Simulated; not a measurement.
A plane-wave DFT run (scalar-relativistic PAW potentials unless the input names others): input and command.

```yaml
crystal:
  lattice:
    - [0.0, 2.1992022301, 2.1992022301]
    - [2.1992022301, 0.0, 2.1992022301]
    - [2.1992022301, 2.1992022301, 0.0]
  atoms:
    - { symbol: Mg, position: [0.0, 0.0, 0.0] }
    - { symbol: O, position: [0.5, 0.5, 0.5] }
basis:
  ecutwfc: 420
kpoints:
  mp_grid: { grid: [10, 10, 10] }
hamiltonian:
  xc: pbe
  hubbard: { sites: [{ species: O, l: p, u_eff: 40.0 }] }
scf:
  occupations: { method: gaussian, width: 0.02 }
  max_iter: 100
output:
  forces: true
  eigenvalues: true
  stress: true
```

```bash
dft run input.yaml --threads 1 --pin off --max-ram 1331MiB --backend cpu --events-out ev --progress --plain --runs-dir out
```

Abridged log:
```
Basis set: ecut = 420 eV, 411 PW (Γ), exchange–correlation on 48×48×48 points (8 copies of the dense FFT grid, shifted against one another)
Bands: 12, of which v1, the nominal top of the filled ones, is band 8 counted from 1 (7 counted from 0)
Symmetry: 48 space group operations
k-points: 47 of 1000
SCF iter   1: F=—  HF=-2478.237549 eV  |F-HF|=—  |Δ(HF+E_count)|=         —  Δρ=9.54e-2  dr2=1.69e0  ethr=3.10e-3  ⟨swp⟩=6.0  Hψ=3304  notcnv=0
SCF iter   2: F=—  HF=-2485.389800 eV  |F-HF|=—  |Δ(HF+E_count)|=    7.15e0  Δρ=3.95e-2  dr2=2.84e-1  ethr=3.10e-3  ⟨swp⟩=2.0  Hψ=1316  notcnv=0
SCF iter   3: F=—  HF=-2488.307723 eV  |F-HF|=—  |Δ(HF+E_count)|=    2.92e0  Δρ=1.85e-2  dr2=5.58e-2  ethr=1.78e-3  ⟨swp⟩=3.0  Hψ=1022  notcnv=0
SCF iter   4: F=—  HF=-2488.289134 eV  |F-HF|=—  |Δ(HF+E_count)|=   1.86e-2  Δρ=3.63e-3  dr2=1.43e-3  ethr=3.49e-4  ⟨swp⟩=2.0  Hψ=1315  notcnv=0
SCF iter   5: F=—  HF=-2488.289054 eV  |F-HF|=—  |Δ(HF+E_count)|=   7.98e-5  Δρ=6.83e-4  dr2=4.03e-5  ethr=8.95e-6  ⟨swp⟩=2.6  Hψ=1183  notcnv=0
SCF iter   6: F=—  HF=-2488.289083 eV  |F-HF|=—  |Δ(HF+E_count)|=   2.92e-5  Δρ=6.24e-5  dr2=3.49e-7  ethr=2.52e-7  ⟨swp⟩=2.3  Hψ=819  notcnv=0
SCF iter   7: F=-2488.289084 eV  HF=-2488.289084 eV  |F-HF|=2.39e-9  |Δ(HF+E_count)|=   5.36e-7  Δρ=3.86e-6  dr2=1.73e-9  ethr=6.25e-10  ⟨swp⟩=6.3  Hψ=2903  notcnv=0
SCF 1 converged in 7 iterations: F = -2488.289084 eV  dr2 = 1.73e-9
SCF converged after 7 iterations
Free energy (F): -2488.289084 eV
Harris-Foulkes:  -2488.289084 eV  (|F-HF|=2.39e-9)
Internal energy: -2488.289084 eV  (E = F + TS)
E sigma→0 (E₀):  -2488.289084 eV
Fermi energy:    2.924734 eV
--- Forces (eV/Å), atoms counted from 1 ---
  atom   1  Mg     0.00000000     0.00000000     0.00000000
  atom   2  O      0.00000000     0.00000000     0.00000000
--- Stress (GPa, compression-positive) ---
      -28.659020       0.000000       0.000000
        0.000000     -28.659020       0.000000
        0.000000       0.000000     -28.659020
  P = ⅓ Tr σ = -28.6590 GPa (-286.590 kbar)
Occupation matrices written to <dir>
```

Problem. What should be changed?

Solution. The fault is an enormous or negative U (hamiltonian.hubbard: not typed → {"sites": [{"species": "O", "l": "p", "u_eff": 40.0}]}, the first being the value of the sound run). Setting it back cures it. The run converged all the same, with an energy at zero smearing 2.9 eV/atom above the reference's (the Hamiltonian itself differs), pressure -28.66 GPa, largest force 0.000 eV/Å, gap on the mesh 17.16 eV, so convergence alone doesn't show that an input is right. A reference run from the same start on usual settings converged with pressure -12.17 GPa, largest force 0.000 eV/Å, gap on the mesh 3.58 eV.

Timing: of two timed runs behind this (inputs of 2 atoms), the shorter took 0.79 s of wall time and the longer 1.4 s, on one thread (processor not recorded). For example: PBE single point, 0.79 s. The program was a development build.
